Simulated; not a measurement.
What DFT gives for YbPb

```xyz
8
Lattice="5.1483 0.0000 0.0000 0.0000 10.2966 0.0000 0.0000 0.0000 4.4983" Properties=species:S:1:pos:R:3 pbc="T T T"
Pb    0.0000    0.0000    0.0000
Pb    0.0000    5.1483    0.0000
Pb    2.5741    2.5741    0.0000
Pb    2.5741    7.7224    0.0000
Yb    0.0000    2.5741    2.2492
Yb    0.0000    7.7224    2.2492
Yb    2.5741    0.0000    2.2492
Yb    2.5741    5.1483    2.2492
```

Single point with PBE, collinear spin. Cutoff 420 eV, PAW datasets, 5×3×5 Γ-centred k mesh, cold filling (width 0.0157 eV).

The state carries no moments; the state need not be the lowest.

(1) Describe some of the short contacts.

(2) What happens at the Fermi level?

(3) Is it stable against the elements?

(4) What does the stress say?

Origin: a database entry at a rescaled volume. Caveats: f levels without a U or exact exchange are poorly placed.

Answers

(1) Pb–Yb at 3.42 Å: least valence density 0.12 e/Å³ and ELF 0.14 there. Pb–Pb at 3.64 Å: least valence density 0.12 e/Å³ and ELF 0.27 there. Yb–Yb at 3.64 Å: least valence density 0.07 e/Å³ and ELF 0.09 there. These are pseudo-fields; inside the PAW spheres they differ from the all-electron ones.

(2) It is a metal, with about 8 states/eV a cell as the mean within 0.25 eV of the Fermi level, mostly Yb f (48 %), Pb p (24 %) and Yb d (22 %).

(3) -0.46 eV an atom against the elements' usual phases (free molecules for gases, crystals otherwise, with no correction for O₂ or N₂), so it is bound against them; other compounds may still compete. Relaxing would lower it.

(4) The pressure is -0.6 GPa (compression positive), so with the atoms held at these fractions the cell would first shrink.

Time and hardware: the run behind this (8 atoms in its input) took 2.9 min of wall time on one thread (processor not recorded). The program was a development build.
